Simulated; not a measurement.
## Property card for CdNi3C

All numbers below come from DFT PBE, scalar-relativistic, plane waves, PAW.

Cutoff 420 eV; k points 10×10×10 on the computed 5-atom cell (Γ-centred); Gaussian smearing, width 0.10 eV; no spin polarisation.

The structure is relaxed at this level of theory with its symmetry kept. Whether it is the stable form of this composition wasn't checked.

The structure is cubic, space group Pm-3m (No. 221). The conventional cell has a = 3.862 Å, b = 3.862 Å, c = 3.862 Å, α = 90.00°, β = 90.00°, γ = 90.00°. Around Cd (site symmetry m-3m) lie 12 Ni at 2.73 Å. Ni (site symmetry 4/mmm) has 2 C at 1.93 Å as nearest neighbours. C (site symmetry m-3m) has 6 Ni at 1.93 Å as nearest neighbours.

* Volume per atom: 11.52 Å³
* Formation energy from the elements' standard states (uncorrected): +0.015 eV/atom
* Kohn–Sham band gap: none (metal)
* Density of states at the Fermi level: 3.54 states/eV per cell
* Löwdin character within 0.5 eV of the Fermi level: Ni 3d 72 %, C 2p 15 %, unprojected 5 %
* Bulk modulus: 185 GPa
* Its pressure derivative: 4.8

A ferromagnetic start lost its moments in a first run, so spin was left out; other magnetic orders weren't tried.

Timing: 12 of the runs behind this needed 2.5 to 58 s of wall time each (median 6.7 s), on one thread (processor not recorded). Among them: PBE single point (8 runs), 6.1 to 58 s each; PBE cell relaxation, 32 s. This isn't a like-for-like benchmark. The program was a development build.
